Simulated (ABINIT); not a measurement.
CaC2:

```
CELL_PARAMETERS angstrom
-1.93430 1.93430 3.20211
1.93430 -1.93430 3.20211
1.93430 1.93430 -3.20211
ATOMIC_POSITIONS crystal
Ca 0.00000 0.00000 0.00000
C 0.40211 0.40211 0.00000
C 0.59789 0.59789 0.00000
```

The cell comes from a database or a generator and needn't be the stable form of this composition.

| Quantity | Value |
| --- | --- |
| Program | ABINIT 10.8.3 (patched build) |
| Task | relaxation of cell and atoms |
| Functional | LDA |
| Potentials or basis | PseudoDojo NC SR LDA v0.4.1 standard |
| Cutoff | 1116 eV |
| k mesh | 8 × 8 × 8 |
| Occupations | fermi-dirac, width 0.05 eV |
| Spin | no spin polarisation |

At the start: pressure -4.2 GPa; volume 15.97 Å³/atom.

Question: Where does the relaxation end?

Answer: Over 9 steps the energy falls by 17.8 meV/atom and the volume is 14.78 Å³/atom (-7.5 %); space group I4/mmm (No. 139, to 0.05 Å).

Step by step:
```csv
step,energy change (eV),largest force (eV/Å),pressure (GPa),volume (Å³)
1,0.0000,0.2721,-4.21,47.92
2,-0.0163,0.2363,-3.54,47.31
3,-0.0512,0.1266,0.22,44.30
4,-0.0521,0.0269,-0.08,44.54
5,-0.0526,0.0351,-0.24,44.58
6,-0.0532,0.0685,-0.05,44.45
7,-0.0533,0.0329,-0.09,44.37
8,-0.0533,0.0006,-0.01,44.35
9,-0.0533,0.0003,0.00,44.35
```

Final structure:
```
CELL_PARAMETERS angstrom
-1.87950 1.87950 3.13836
1.87950 -1.87950 3.13836
1.87950 1.87950 -3.13836
ATOMIC_POSITIONS crystal
Ca 0.00000 0.00000 0.00000
C 0.40013 0.40013 0.00000
C 0.59987 0.59987 0.00000
```

Timing: a run of the LDA cell relaxation behind this (3 atoms in its input) took 5.1 min (wall time) on 4 MPI ranks of Arm Neoverse V1. Command: `mpirun --bind-to none -np 4 abinit run.abi > log 2>&1`. The host was shared with other jobs.
